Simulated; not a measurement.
# CsCl at several levels of theory

One geometry, relaxed with PBE, and single points on it; plane waves with PAW potentials, scalar-relativistic unless the row names spin-orbit coupling. No spin polarisation. Meshes are on the primitive cell of 2 atoms. Gaps are the least over mesh and band path; pressure is positive in compression. Smearing is Gaussian, 0.02 eV. Stresses of the hybrids are converged loosely, to a few tenths of a GPa.

```
CELL_PARAMETERS angstrom
0.00000 3.53765 3.53765
3.53765 0.00000 3.53765
3.53765 3.53765 0.00000
ATOMIC_POSITIONS crystal
Cs 0.00000 0.00000 0.00000
Cl 0.50000 0.50000 0.50000
```

```tsv
level	cutoff (eV)	k mesh	gap (eV)	pressure (GPa)	rough cost with bands (core-min)
HSE06	420	4×4×4	6.08	-0.2	2.7
```

**Question.** What does PBE0 give on the same cell?

**Answer.**
| level | cutoff (eV) | k mesh | gap (eV) | pressure (GPa) | rough cost with bands (core-min) |
| --- | --- | --- | --- | --- | --- |
| PBE0 | 420 | 4×4×4 | 6.83 | -0.2 | 2.9 |

Spin-orbit coupling is left out except in a row that names it, which matters for the bands of heavy elements.

This rock-salt form isn't the usual stable structure of the compound.

Hardware used for the timed runs behind this: 2 threads of Arm Neoverse V2. The hosts were shared, and the program was a development build.
